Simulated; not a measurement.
# EuS (Fm-3m): further runs, part 2 of 2

Earlier steps stand in the parts before.

## (5) Single point, PBE, collinear spin, ferromagnetic start

input.yaml

```yaml
crystal:
  lattice:
    - [0.0, 2.9785, 2.9785]
    - [2.9785, 0.0, 2.9785]
    - [2.9785, 2.9785, 0.0]
  atoms:
    - { symbol: Eu, position: [0.0, 0.0, 0.0], spin: 7.0 }
    - { symbol: S, position: [0.5, 0.5, 0.5] }
hamiltonian:
  xc: pbe
  pseudopotentials: { kind: paw }
magnetization:
  spin_polarized: true
kpoints:
  mp_grid: { grid: [8, 8, 8] }
scf:
  occupations: { method: gaussian, width: 0.017 }
output:
  forces: true
  stress: true
  eigenvalues: true
```

Potentials or basis: built-in PAW.

Run with:

```console
> dft run input.yaml --threads 2 --pin off --max-ram 5632MiB --backend cpu --events-out ev --progress --plain --runs-dir out
```

The program printed:

```text
Warning: RAYON_NUM_THREADS=2 ignored (pool sized by the plan → 2); use --threads N
Engine: dft, aarch64-unknown-linux-gnu
Pseudopotentials: kind: paw
Pseudopotential: Eu, paw, valence charge 17, recommended cutoff 420 eV (normal), Eu.paw
Pseudopotential: S, paw, valence charge 6, recommended cutoff 420 eV (normal), S.paw
Functional definition: PBE
  parameter kappa = 0.804
  parameter beta = 0.06672455060314922
  exchange = pbe_x(kappa = kappa, mu = beta*pi^2/3)
  correlation = pbe_c(beta = beta)
Crystal: 2 atoms, lattice volume = 52.847 Å³
Basis set: ecut = 420 eV, 1037 PW (Γ), exchange–correlation on 60×60×60 points (8 copies of the dense FFT grid, shifted against one another)
Bands: 19, of which v1, the nominal top of the filled ones, is band 12 counted from 1 (11 counted from 0)
Symmetry: 48 space group operations
Space group: Fm-3m (ITA 225), of the structure as read, at distance tolerance 3.8e-5 Å
Magnetic group: BNS 225.116 (UNI 1618), of the structure as read, at distance tolerance 3.8e-5 Å
k-points: 29 of 512
Non-local potential: Eu, projectors of the file, l = 0: 3, l = 1: 2, l = 2: 2, l = 3: 3
Non-local potential: S, projectors of the file, l = 0: 2, l = 1: 2, l = 2: 2
PAW form: soft (Blöchl's): semilocal exchange-correlation on the pseudo side does not see the compensation charge
PAW one-centre angular grid: Eu, 590 points (default); XC on 64 Gauss nodes
PAW one-centre angular grid: S, 110 points (default); XC on 64 Gauss nodes
Initial density: superposition of atomic densities (chi_scale 0.1, normalization cell)
Starting moments: Σ|m| = 7 μB on 1 of 2 sites
Initial wavefunctions: pseudopotential atomic-orbital guess
Functional: x = pbe(κ = 0.804, μ = 0.2195149727645171), c = pbe(β = 0.06672455060314922)
SCF iter   1: F=—  HF=-9672.007218 eV  |F-HF|=—  |Δ(HF+E_count)|=         —  Δρ=3.98e-2 (↑3.98e-2 ↓2.35e-2)  dr2=9.86e-1  dr2_m=3.61e-1  M=6.864 μB ∫|m|=6.955 μB  β_m=0.30  ethr=3.10e-3  ⟨swp⟩=6.1  Hψ=5256  notcnv=0
Mixer restart at iter 1: flushing history
preconditioner: auto → Kerker (q_TF=auto, 2.375 Å⁻¹)  [metal: Δε(μ)=0.021 eV  Ē_g=12.055 eV  σ=0.017 eV  W_gap=0.48  n_scr=14 (ndim 8)  ℏωp=23.4 eV  f_vac=0.000  D(μ)=3.94/eV (n_scr^D=58)]
spin=Collinear: Kerker preconditioning applied to the charge; magnetization (m = ρ↑ − ρ↓) channel mixes plain (no charge-response kernel on spin).
SCF iter   2: F=—  HF=-9672.207101 eV  |F-HF|=—  |Δ(HF+E_count)|=   2.00e-1  Δρ=2.69e-2 (↑2.69e-2 ↓1.68e-2)  dr2=5.03e-1  dr2_m=1.67e-1  M=6.871 μB ∫|m|=6.967 μB  β_m=0.55  ethr=3.10e-3  ⟨swp⟩=2.3  Hψ=2090  notcnv=0  defer=58
preconditioner: auto → none  [insulator: Δε(μ)=0.026 eV  Ē_g=11.936 eV  σ=0.017 eV  W_gap=0.53  n_scr=14 (ndim 8)  ℏωp=23.4 eV  f_vac=0.000  D(μ)=2.97/eV (n_scr^D=26)  ε∞_Penn≈4.8]
SCF iter   3: F=—  HF=-9672.635464 eV  |F-HF|=—  |Δ(HF+E_count)|=   4.28e-1  Δρ=1.41e-2 (↑1.41e-2 ↓3.51e-3)  dr2=9.67e-2  dr2_m=2.82e-2  M=6.903 μB ∫|m|=7.031 μB  β_m=0.62  ethr=2.19e-3  ⟨swp⟩=3.1  Hψ=2138  notcnv=0  defer=67
SCF iter   4: F=—  HF=-9672.817121 eV  |F-HF|=—  |Δ(HF+E_count)|=         —  Δρ=3.35e-3 (↑3.35e-3 ↓3.10e-3)  dr2=2.55e-2  dr2_m=1.40e-3  M=6.961 μB ∫|m|=7.075 μB  β_m=0.62  ethr=4.20e-4  ⟨swp⟩=3.4  Hψ=2864  notcnv=0  defer=70
Mixer restart at iter 4: flushing history
SCF iter   5: F=—  HF=-9672.829659 eV  |F-HF|=—  |Δ(HF+E_count)|=   1.25e-2  Δρ=7.32e-3 (↑7.32e-3 ↓1.12e-3)  dr2=2.88e-2  dr2_m=6.56e-3  M=6.965 μB ∫|m|=7.100 μB  β_m=0.58  ethr=1.11e-4  ⟨swp⟩=3.1  Hψ=2426  notcnv=0  defer=73
SCF iter   6: F=—  HF=-9672.860401 eV  |F-HF|=—  |Δ(HF+E_count)|=   3.07e-2  Δρ=1.75e-3 (↑1.75e-3 ↓1.15e-3)  dr2=7.45e-4  dr2_m=6.34e-4  M=6.965 μB ∫|m|=7.095 μB  β_m=0.68  ethr=1.11e-4  ⟨swp⟩=3.2  Hψ=2443  notcnv=0  defer=73
SCF iter   7: F=—  HF=-9672.880648 eV  |F-HF|=—  |Δ(HF+E_count)|=   2.02e-2  Δρ=3.51e-3 (↑3.51e-3 ↓4.60e-4)  dr2=4.99e-3  dr2_m=1.58e-3  M=6.987 μB ∫|m|=7.119 μB  β_m=0.68  ethr=3.24e-6  ⟨swp⟩=2.4  Hψ=2470  notcnv=0  defer=75
SCF iter   8: F=—  HF=-9672.891991 eV  |F-HF|=—  |Δ(HF+E_count)|=   1.13e-2  Δρ=6.66e-4 (↑6.66e-4 ↓1.19e-4)  dr2=1.61e-4  dr2_m=5.88e-5  M=6.988 μB ∫|m|=7.123 μB  β_m=0.84  ethr=3.24e-6  ⟨swp⟩=3.5  Hψ=2735  notcnv=0  defer=75
SCF iter   9: F=—  HF=-9672.892636 eV  |F-HF|=—  |Δ(HF+E_count)|=   6.45e-4  Δρ=2.04e-4 (↑2.04e-4 ↓2.71e-5)  dr2=2.89e-5  dr2_m=4.70e-6  M=6.988 μB ∫|m|=7.122 μB  β_m=0.88  ethr=6.98e-7  ⟨swp⟩=2.4  Hψ=2456  notcnv=0  defer=75
SCF iter  10: F=—  HF=-9672.889372 eV  |F-HF|=—  |Δ(HF+E_count)|=   3.26e-3  Δρ=3.15e-5 (↑3.15e-5 ↓5.78e-6)  dr2=9.46e-7  dr2_m=1.22e-7  M=6.988 μB ∫|m|=7.121 μB  β_m=0.94  ethr=1.26e-7  ⟨swp⟩=2.1  Hψ=2032  notcnv=0  defer=75
SCF iter  11: F=—  HF=-9672.889373 eV  |F-HF|=—  |Δ(HF+E_count)|=   7.59e-7  Δρ=1.02e-5 (↑1.02e-5 ↓2.46e-6)  dr2=4.59e-8  dr2_m=1.34e-8  M=6.988 μB ∫|m|=7.121 μB  β_m=0.97  ethr=4.11e-9  ⟨swp⟩=3.1  Hψ=1742  notcnv=0  defer=75
SCF iter  12: F=-9672.889373 eV  HF=-9672.889373 eV  |F-HF|=1.46e-8  |Δ(HF+E_count)|=   5.30e-8  Δρ=5.49e-6 (↑5.49e-6 ↓4.79e-7)  dr2=1.45e-8  dr2_m=3.57e-9  M=6.988 μB ∫|m|=7.121 μB  ethr=1.99e-10  ⟨swp⟩=6.1  Hψ=5158  notcnv=0
SCF 1 converged in 12 iterations: F = -9672.889373 eV  dr2 = 1.45e-8
SCF converged after 12 iterations
Magnetization: 6.9883 μB (14.9941 up, 8.0059 down)
Absolute magnetization: 7.1211 μB (∫|ρ↑−ρ↓|, with the PAW one-centre terms)
Spin contamination: 0.0109 ħ² per cell (⟨S²⟩ above its minimum at these occupations)
Per-site moments (μB) at R_I (Å): [(6.762740422584507, 1.22863125), (-0.05985294668823127, 1.22863125)]
Free energy (F): -9672.889373 eV
Harris-Foulkes:  -9672.889373 eV  (|F-HF|=1.46e-8)
Internal energy: -9672.889274 eV  (E = F + TS)
E sigma→0 (E₀):  -9672.889323 eV
Entropy (-TS):   -0.000099 eV (-0.050 meV/atom)
Fermi energy:    10.288241 eV
--- Per-component energies (eV) ---
  E_band       = -7.564758
  E_kinetic    = 460.186113
  E_local      = -2149.945954  (includes V_loc(G=0)·N_el)
  E_nonlocal   = 499.464764
  E_hartree    = 850.451313
  E_xc         = -276.232932
  E_vxc        = -292.758826  (∫ρ·V_xc dr)
  E_paw        = -6987.167896  (= ΣΔE_a)
  E_vpaw       = -225.420276  (= ΣTr[D̂ρ^β])
  E_aug_tail   = 0.000002  (compensation charges beyond the density's cutoff)
  E_ewald      = -2069.644683
  E_smearing   = -0.000099  (= −TS)
  E_closure    = -0.000000  (closes the sum)
  Σ components = -9672.889373   (vs F -9672.889373, Δ=0.00e0)
--- Forces (eV/Å), atoms counted from 1 ---
  atom   1  Eu    -0.00000000     0.00000000     0.00000000
  atom   2  S      0.00000000     0.00000000     0.00000000
  max |Σ_I F_I| component: 2.79e-30 eV/Å
--- Stress (GPa, compression-positive) ---
       -2.472416       0.000000       0.000000
        0.000000      -2.472416       0.000000
        0.000000      -0.000000      -2.472416
  P = ⅓ Tr σ = -2.4724 GPa (-24.724 kbar)
--- Band table (eV; the first three rows and the last of 58) ---
  k-point 0 ↑: bands = ["-31.1198", "-9.8243", "-9.8243", "-9.8243", "-3.1219", "7.5786", "7.5786", "7.5786", "9.9192", "10.0770", "10.0770", "10.0770", "10.3939", "10.3939", "10.3939", "11.1717", "11.4357", "11.4357", "11.4357"]
  k-point 1 ↑: bands = ["-31.1179", "-9.8759", "-9.8280", "-9.8280", "-3.0036", "7.0311", "7.3785", "7.3785", "9.9114", "10.0471", "10.0471", "10.0778", "10.2188", "10.2588", "10.2588", "11.4706", "11.7291", "11.7291", "12.0573"]
  k-point 2 ↑: bands = ["-31.1133", "-9.9955", "-9.8368", "-9.8368", "-2.7133", "6.0460", "6.9661", "6.9661", "9.8986", "9.9953", "9.9953", "10.0793", "10.1026", "10.1163", "10.1163", "11.8156", "12.4523", "12.4523", "13.4355"]
  k-point 28 ↓: bands = ["-28.0223", "-7.7252", "-7.7252", "-7.6893", "-2.5371", "6.3937", "6.8056", "6.8056", "12.5797", "12.5797", "14.4639", "14.5673", "14.6074", "14.6074", "14.7592", "15.0019", "15.0019", "15.0269", "15.3971"]
```

Wall time 2.9 s (2 threads of Arm Neoverse V2, shared host); peak memory 0.37 GiB.

What came out:

```yaml
Free_energy: -9672.8894 eV
Pressure: -2.5 GPa
Band_gap_on_the_k_mesh: none (metal or under the smearing width)
Net_moment: 6.99 μB per cell
Absolute_moment: 7.12 μB per cell
Site_moments: Eu +6.76; S -0.06 μB
```

Caveat: spin-orbit coupling is left out, which moves the levels of the heavy elements; a cell with one magnetic atom can't hold antiferromagnetic order, which such compounds often take; without U or exact exchange the f levels are misplaced, which can close gaps and shift moments and volumes.

## (6) The runs side by side

```tsv
smearing	gap on the mesh (eV)	pressure (GPa)	moment (μB)
gaussian 0.014 eV	none	-2.5	6.99
gaussian 0.015 eV	none	-2.5	6.99
gaussian 0.016 eV	none	-2.5	6.99
gaussian 0.017 eV	none	-2.5	6.99
```

Alike in all rows: task single point; level PBE; potentials or basis built-in PAW; spin collinear, ferromagnetic start; cell as given; k mesh 8 × 8 × 8; cutoff (eV) 420.

Every run on the cell as given and a fine mesh finds a metal.

Caveats: spin-orbit coupling is left out, which moves the levels of the heavy elements; a cell with one magnetic atom can't hold antiferromagnetic order, which such compounds often take; without U or exact exchange the f levels are misplaced, which can close gaps and shift moments and volumes.

Total energies depend on the potentials used, so only differences within one code and one set of settings carry meaning.

## (7) How close it comes

Step 2. A measured gap of EuS is 1.72 eV (optical; 300 K; powder; “Crystal-field mediated electronic transitions of EuS up to 35 GPa”, 2022, pmc:8786971); the calculated 0.00 eV misses it by -1.72 eV. So large a miss can be the level of theory's own, or it may mean another phase, state or a wrong row. Spin-orbit coupling on Eu is left out. The value is that of PBE on a finite k mesh, which can miss the band edges, without temperature or zero-point motion. Semilocal functionals fall short of measured gaps as a rule. The run's magnetic order (collinear spin, ferromagnetic start) needn't be the measured crystal's.

Step 3. Against the measured gap of EuS, 1.72 eV (optical; 300 K; powder; “Crystal-field mediated electronic transitions of EuS up to 35 GPa”, 2022, pmc:8786971), the calculated 0.00 eV is off by -1.72 eV. So large a miss can be the level of theory's own, or it may mean another phase, state or a wrong row. Spin-orbit coupling on Eu is left out. The value is that of PBE on a finite k mesh, which can miss the band edges, without temperature or zero-point motion. Semilocal functionals fall short of measured gaps as a rule. The run's magnetic order (collinear spin, ferromagnetic start) needn't be the measured crystal's.

Step 4. A measured gap of EuS is 1.72 eV (optical; 300 K; powder; “Crystal-field mediated electronic transitions of EuS up to 35 GPa”, 2022, pmc:8786971); the calculated 0.00 eV misses it by -1.72 eV. So large a miss can be the level of theory's own, or it may mean another phase, state or a wrong row. Spin-orbit coupling on Eu is left out. The value is that of PBE on a finite k mesh, which can miss the band edges, without temperature or zero-point motion. Semilocal functionals fall short of measured gaps as a rule. The run's magnetic order (collinear spin, ferromagnetic start) needn't be the measured crystal's.

Step 5. A measured gap of EuS is 1.72 eV (optical; 300 K; powder; “Crystal-field mediated electronic transitions of EuS up to 35 GPa”, 2022, pmc:8786971); the calculated 0.00 eV misses it by -1.72 eV. So large a miss can be the level of theory's own, or it may mean another phase, state or a wrong row. Spin-orbit coupling on Eu is left out. The value is that of PBE on a finite k mesh, which can miss the band edges, without temperature or zero-point motion. Semilocal functionals fall short of measured gaps as a rule. The run's magnetic order (collinear spin, ferromagnetic start) needn't be the measured crystal's.
